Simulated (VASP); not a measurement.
# TaP (I4_1md) in VASP: notebook

One crystal, TaP, is run at these levels: PBEsol; tasks: single point.

Program: VASP 6.6.1. These are calculated values, not measurements. Logs are shortened: lines on timing, memory, paths and dates and some standing lists are left out, and cuts for length are marked.

### 1 The crystal as given

The structure is tetragonal, space group I4_1md (No. 109). Conventional cell: a = 3.325 Å, b = 3.325 Å, c = 11.401 Å, α = 90.00°, β = 90.00°, γ = 90.00°. Ta (site symmetry 2mm) has 6 P at 2.53 to 2.54 Å as nearest neighbours. Around P (site symmetry 2mm) lie 6 Ta at 2.53 to 2.54 Å.

The cell is a database's computed one.

### 2 Single point, PBEsol

File INCAR:

```
PREC     = Accurate       # precision mode
ENCUT    = 520            # plane-wave cutoff, eV
EDIFF    = 1E-7           # SCF threshold, eV
ISMEAR   = 0              # smearing method
SIGMA    = 0.1            # smearing width, eV
LREAL    = False          # projectors in reciprocal space
LASPH    = True           # aspherical terms in the spheres
NELM     = 100            # most SCF steps
ALGO     = Fast           # electronic algorithm
ISIF     = 2              # what is computed and relaxed
LWAVE    = False          # write WAVECAR
LCHARG   = False          # write CHGCAR
GGA      = PS             # functional
NBANDS   = 24             # bands
```

File KPOINTS:

```
Automatic mesh
0
Gamma
  8 8 8
```

File POSCAR:

```
TaP
1.0
   -1.6624996000      1.6624996000      5.7006965200
    1.6624996000     -1.6624996000      5.7006965200
    1.6624996000      1.6624996000     -5.7006965200
Ta P
2 2
Direct
    0.7495844200      0.2495844200      0.5000000000
    0.9995844200      0.9995844200      0.0000000000
    0.1664175700      0.6664175700      0.5000000000
    0.4164175700      0.4164175700      0.0000000000
```

Potentials or basis: VASP PAW PBE potentials, release 64 (Ta_pv, P).

On the command line:

```console
$ cat potpaw_PBE.64/Ta_pv/POTCAR potpaw_PBE.64/P/POTCAR > POTCAR
$ mpirun -np 1 vasp_std > vasp.out
```

OUTCAR:

```text
PREC = Accurate
   ENCUT = 520
   EDIFF = 1E-7
   ISMEAR = 0
   LREAL = False
   LASPH = True
   NELM = 100
   ISIF = 2
   GGA = PS

 ion  position               nearest neighbor table
   1  0.750  0.250  0.500-   4 2.53   4 2.53   3 2.54   3 2.54   3 2.54   3 2.54   2 3.30   2 3.30
                             2 3.30   2 3.30
   2  1.000  1.000  0.000-   3 2.53   3 2.53   4 2.54   4 2.54   4 2.54   4 2.54   1 3.30   1 3.30
                             1 3.30   1 3.30
   3  0.166  0.666  0.500-   2 2.53   2 2.53   1 2.54   1 2.54   1 2.54   1 2.54
   4  0.416  0.416  0.000-   1 2.53   1 2.53   2 2.54   2 2.54   2 2.54   2 2.54

  LATTYP: Found a body centered tetragonal cell.
 ALAT       =     3.3249992000
 C/A-ratio  =     3.4289912130

  Lattice vectors:

 A1 = (  -1.6624996000,   1.6624996000,   5.7006965200)
 A2 = (   1.6624996000,  -1.6624996000,   5.7006965200)
 A3 = (   1.6624996000,   1.6624996000,  -5.7006965200)

Analysis of symmetry for initial positions (statically):
=====================================================================
 Subroutine PRICEL returns:
 Original cell was already a primitive cell.

 Routine SETGRP: Setting up the symmetry group for a
 body centered tetragonal supercell.

 Subroutine GETGRP returns: Found  8 space group operations
 (whereof  4 operations were pure point group operations)
 out of a pool of 16 trial point group operations.

The static configuration has the point symmetry C_2v.
 The point group associated with its full space group is C_4v.

Analysis of symmetry for dynamics (positions and initial velocities):
=====================================================================
 Subroutine PRICEL returns:
 Original cell was already a primitive cell.

 Routine SETGRP: Setting up the symmetry group for a
 body centered tetragonal supercell.

 Subroutine GETGRP returns: Found  8 space group operations
 (whereof  4 operations were pure point group operations)
 out of a pool of 16 trial point group operations.

The dynamic configuration has the point symmetry C_2v.
 The point group associated with its full space group is C_4v.

 Subroutine INISYM returns: Found  8 space group operations
 (whereof  4 operations are pure point group operations),
 and found     1 'primitive' translations

----------------------------------------------------------------------------------------

                                     Primitive cell

  volume of cell :      63.0247

  direct lattice vectors                    reciprocal lattice vectors
    -1.662499600  1.662499600  5.700696520     0.000000000  0.300751952  0.087708581
     1.662499600 -1.662499600  5.700696520     0.300751952  0.000000000  0.087708581
     1.662499600  1.662499600 -5.700696520     0.300751952  0.300751952  0.000000000

  length of vectors
     6.166502303  6.166502303  6.166502303     0.313280277  0.313280277  0.425327490

  position of ions in fractional coordinates (direct lattice)
     0.749584420  0.249584420  0.500000000
     0.999584420  0.999584420  0.000000000
     0.166417570  0.666417570  0.500000000
     0.416417570  0.416417570  0.000000000

  ion indices of the primitive-cell ions
   primitive index   ion index
                 1           1
                 2           2
                 3           3
                 4           4

----------------------------------------------------------------------------------------

 KPOINTS: Automatic mesh

Automatic generation of k-mesh.
 Grid dimensions read from file:
 generate k-points for:    8    8    8

 Generating k-lattice:

  Cartesian coordinates                     Fractional coordinates (reciprocal lattice)
     0.000000000  0.037593994  0.010963573     0.125000000 -0.000000000  0.000000000
     0.037593994  0.000000000  0.010963573    -0.000000000  0.125000000  0.000000000
     0.037593994  0.037593994  0.000000000     0.000000000  0.000000000  0.125000000

  Length of vectors
     0.039160035  0.039160035  0.053165936

  Shift w.r.t. Gamma in fractional coordinates (k-lattice)
     0.000000000  0.000000000  0.000000000

 Subroutine IBZKPT returns following result:
 ===========================================

 Found     59 irreducible k-points:

 Following reciprocal coordinates:
            Coordinates               Weight
  0.000000  0.000000  0.000000      1.000000
  0.125000  0.000000 -0.000000      8.000000
  0.250000  0.000000 -0.000000      8.000000
  0.375000  0.000000 -0.000000      8.000000
  0.500000  0.000000 -0.000000      4.000000
  0.125000  0.125000 -0.000000      8.000000
[... 16 lines left out ...]
  0.250000  0.125000  0.125000     16.000000
  0.375000  0.125000  0.125000      8.000000
 [... further k-points ...]
   k-points           NKPTS =     59   k-points in BZ     NKDIM =     59   number of bands    NBANDS=     24
   number of dos      NEDOS =    301   number of ions     NIONS =      4
   total plane-waves  NPLWV = 110592
   dimension x,y,z NGX =    48 NGY =   48 NGZ =   48
   dimension x,y,z NGXF=    96 NGYF=   96 NGZF=   96
   ions per type =               2   2
   NGX,Y,Z   is equivalent  to a cutoff of  12.94, 12.94, 12.94 a.u.
   NGXF,Y,Z  is equivalent  to a cutoff of  25.88, 25.88, 25.88 a.u.
 SYSTEM =  unknown system
   PREC   = accura    normal or accurate (medium, high low for compatibility)
   ISTART =      0    job   : 0-new  1-cont  2-samecut
   ICHARG =      2    charge: 1-file 2-atom 10-const
   ISPIN  =      1    spin polarized calculation?
   LNONCOLLINEAR =      F non collinear calculations
   LSORBIT =      F    spin-orbit coupling
   LASPH  =      T    aspherical Exc in radial PAW
   ENCUT  =  520.0 eV  38.22 Ry    6.18 a.u.  11.47 11.47 11.47*2*pi/ulx,y,z
   NELM   =    100;   NELMIN=  2; NELMDL= -5     # of ELM steps
   EDIFF  = 0.1E-06   stopping-criterion for ELM
   LREAL  =      F    real-space projection
   EDIFFG = 0.1E-05   stopping-criterion for IOM
   NSW    =      0    number of steps for IOM
   IBRION =     -1    ionic relax: 0-MD 1-quasi-New 2-CG
   NFREE  =      0    steps in history (QN), initial steepest desc. (CG)
   ISIF   =      2    stress and relaxation
   ISYM   =      2    0-nonsym 1-usesym 2-fastsym
   POTIM  = 0.5000    time-step for ionic-motion
   TEBEG  =    0.0;   TEEND  =   0.0 temperature during run
   PSTRESS=    0.0 pullay stress
   NELECT =      32.0000    total number of electrons
   NUPDOWN=      -1.0000    fix difference up-down
   EMIN   =  10.00;   EMAX   =-10.00  energy-range for DOS
   EFERMI =   0.00;   METHOD = LEGACY
   ISMEAR =     0;   SIGMA  =   0.10  broadening in eV -4-tet -1-fermi 0-gaus
   EFERMI_NEDOS =   21; number of points for ismear=-14 and -15
   IALGO  =     68    algorithm
   IMIX   =      4    mixing-type and parameters
     AMIX     =   0.40;   BMIX     =  1.00
     AMIX_MAG =   1.60;   BMIX_MAG =  1.00
  volume/ion in A,a.u.               =      15.76       106.33
  Fermi-wavevector in a.u.,A,eV,Ry     =   1.306034  2.468046 23.207795  1.705725
  Thomas-Fermi vector in A             =   2.436863
   LORBIT       =      0    0 simple, 1 ext, 2 COOP (PROOUT), +10 PAW based schemes
   GGA     = PS    functional components
   LHFCALC =     F    Hartree Fock is set to
   AEXX    =    0.0000 exact exchange contribution
   IVDW    =     0    specifies the selected vdW correction
   LEPSILON=     F    determine dielectric tensor
   LRPA    =     F    only Hartree local field effects (RPA)
 non-spin polarized calculation
 RMM-DIIS sequential band-by-band and
 Gauss-broadening in eV      SIGMA  =   0.10
  energy-cutoff  :      520.00
  volume of cell :       63.02
 maximum number of plane-waves:      1712
 NGX is ok and might be reduce to    48
   NGX = 23   NGY = 23   NGZ = 23

 number of electron      31.9999999 magnetization

 Free energy of the ion-electron system (eV)
  ---------------------------------------------------
  ext. energy  EPLUGINS =         0.00000000
  ---------------------------------------------------
  free energy    TOTEN  =       -40.69095737 eV

  energy without entropy =      -40.68713194  energy(sigma->0) =      -40.68904466

 E-fermi :   7.7482     XC(G=0): -12.2539

 val. band max:        7.7256469532   @ k =  -0.2500   0.2500   0.2500
 cond. band min:       7.7758459505   @ k =  -0.2500   0.5000   0.2500
 fundamental gap:      0.0501989974
 Fermi energy:         7.7482108109

 k-point     1 :       0.0000    0.0000    0.0000
  band No.  band energies     occupation
      1     -26.9516      2.00000
      2     -26.8098      2.00000
      3     -26.8098      2.00000
      4     -26.6627      2.00000
      5     -26.6627      2.00000
      6     -26.6211      2.00000
[... 16 lines left out ...]
     23      12.1191      0.00000
     24      12.1362      0.00000

 k-point     2 :       0.1250    0.0000   -0.0000
  band No.  band energies     occupation
      1     -26.9409      2.00000
      2     -26.8432      2.00000
      3     -26.8071      2.00000
      4     -26.6965      2.00000
      5     -26.6592      2.00000
      6     -26.6235      2.00000
[... 16 lines left out ...]
     23      11.9784      0.00000
     24      13.0626      0.00000

 k-point     3 :       0.2500    0.0000   -0.0000
  band No.  band energies     occupation
      1     -26.9493      2.00000
      2     -26.8878      2.00000
      3     -26.8004      2.00000
      4     -26.7702      2.00000
      5     -26.6506      2.00000
      6     -26.6371      2.00000
[... 16 lines left out ...]
     23      12.7392      0.00000
     24      14.2758      0.00000

 k-point     4 :       0.3750    0.0000   -0.0000
  band No.  band energies     occupation
      1     -27.0235      2.00000
      2     -26.8824      2.00000
      3     -26.8170      2.00000
      4     -26.7937      2.00000
      5     -26.6592      2.00000
      6     -26.6421      2.00000
[... 16 lines left out ...]
     23      12.4824      0.00000
     24      14.2643      0.00000

 k-point     5 :       0.5000    0.0000   -0.0000
  band No.  band energies     occupation
      1     -27.0567      2.00000
      2     -26.8992      2.00000
      3     -26.8100      2.00000
      4     -26.7909      2.00000
      5     -26.6724      2.00000
      6     -26.6385      2.00000
[... 16 lines left out ...]
     23      12.8854      0.00000
     24      14.2623      0.00000

 k-point     6 :       0.1250    0.1250   -0.0000
  band No.  band energies     occupation
      1     -26.9257      2.00000
      2     -26.8457      2.00000
      3     -26.8354      2.00000
      4     -26.6969      2.00000
      5     -26.6881      2.00000
      6     -26.6305      2.00000
[... 16 lines left out ...]
     23      12.0998      0.00000
     24      12.6694      0.00000
[... 379 lines left out ...]
 k-point    21 :       0.5000    0.5000   -0.0000
  band No.  band energies     occupation
      1     -27.0202      2.00000
      2     -27.0202      2.00000
      3     -26.8560      2.00000
      4     -26.8560      2.00000
      5     -26.7095      2.00000
      6     -26.7095      2.00000
[... 16 lines left out ...]
     23      12.4127      0.00000
     24      12.4127      0.00000

 k-point    22 :       0.1250    0.1250    0.1250
  band No.  band energies     occupation
      1     -26.9346      2.00000
      2     -26.9240      2.00000
      3     -26.8513      2.00000
      4     -26.7672      2.00000
      5     -26.7449      2.00000
      6     -26.6390      2.00000
[... 16 lines left out ...]
     23      12.5827      0.00000
     24      13.9708      0.00000

 k-point    23 :       0.2500    0.1250    0.1250
  band No.  band energies     occupation
      1     -27.0060      2.00000
      2     -26.9182      2.00000
      3     -26.8521      2.00000
      4     -26.8000      2.00000
      5     -26.7404      2.00000
      6     -26.6585      2.00000
[... 16 lines left out ...]
     23      12.9235      0.00000
     24      13.6604      0.00000

 k-point    24 :       0.3750    0.1250    0.1250
  band No.  band energies     occupation
      1     -27.0385      2.00000
      2     -26.9151      2.00000
      3     -26.8724      2.00000
      4     -26.7903      2.00000
      5     -26.7348      2.00000
      6     -26.6707      2.00000
[... 16 lines left out ...]
     23      12.8099      0.00000
     24      13.3257      0.00000

 [... further k-points ...]

------------------------ aborting loop because EDIFF is reached ----------------------------------------

  FORCE on cell =-STRESS in cart. coord.  units (eV):
  Direction    XX          YY          ZZ          XY          YZ          ZX
  --------------------------------------------------------------------------------------
  -------------------------------------------------------------------------------------
  Total       -1.4649516     -1.4649516     -1.5396975      0.0000000      0.0000000      0.0000000
  in kB      -37.2411307    -37.2411307    -39.1412755      0.0000000      0.0000000      0.0000000
  external PRESSURE =     -37.8745123 kB  Pullay stress =       0.0000000 kB

 VOLUME and BASIS-vectors are now :
 -----------------------------------------------------------------------------
  energy-cutoff  :      520.00
  volume of cell :       63.02
      direct lattice vectors                 reciprocal lattice vectors
    -1.662499600  1.662499600  5.700696520     0.000000000  0.300751952  0.087708581
     1.662499600 -1.662499600  5.700696520     0.300751952  0.000000000  0.087708581
     1.662499600  1.662499600 -5.700696520     0.300751952  0.300751952  0.000000000

 POSITION                                       TOTAL-FORCE (eV/Angst)
 -----------------------------------------------------------------------------------
      0.00000      1.66250      2.84561        -0.000000      0.000000     -0.016514
      0.00000      0.00000     11.39665         0.000000     -0.000000     -0.016514
      1.66250      0.00000      1.89739         0.000000     -0.000000      0.016514
      0.00000      0.00000      4.74774        -0.000000      0.000000      0.016514
 -----------------------------------------------------------------------------------
    total drift:                               -0.000000     -0.000000     -0.000105

  FREE ENERGIE OF THE ION-ELECTRON SYSTEM (eV)
  ---------------------------------------------------
  free  energy   TOTEN  =       -40.6909573722 eV

  energy  without entropy=      -40.6871319389  energy(sigma->0) =      -40.68904466
```

It took 3.3 min on 1 thread of Intel Xeon 6975P-C (Granite Rapids), shared host; peak memory 0.36 GiB.

What came out:

```yaml
Free_energy: -40.6910 eV
Pressure: -3.8 GPa
Largest_force: 0.017 eV/Å
Band_gap_on_the_k_mesh: none (metal or under the smearing width)
```

Forces in eV/Å, atoms in the order of the input:
```
Ta   0.000  0.000 -0.017
Ta   0.000  0.000 -0.017
P    0.000  0.000  0.017
P    0.000  0.000  0.017
```

Stress tensor (GPa, compression positive):
```
-3.72  0.00  0.00
 0.00 -3.72  0.00
 0.00  0.00 -3.91
```

Levels at points of the mesh, in eV from the Fermi level:
| k point | band 14 | band 15 | band 16 | band 17 | band 18 | band 19 |
| --- | --- | --- | --- | --- | --- | --- |
| (0.00, 0.00, 0.00) | -2.00 | -1.61 | -1.61 | 1.04 | 1.99 | 2.57 |
| (0.50, 0.00, 0.00) | -2.39 | -1.75 | -0.28 | 0.12 | 1.51 | 2.54 |
| (0.50, 0.50, 0.00) | -3.25 | -1.01 | -1.01 | 3.46 | 3.46 | 3.63 |
| (0.50, 0.50, 0.50) | -2.99 | -0.87 | -0.87 | 1.48 | 1.48 | 2.78 |

Caveat: the PAW data sets were made with another functional, which shifts forces and pressure a little.

[end of part 1 of 2]
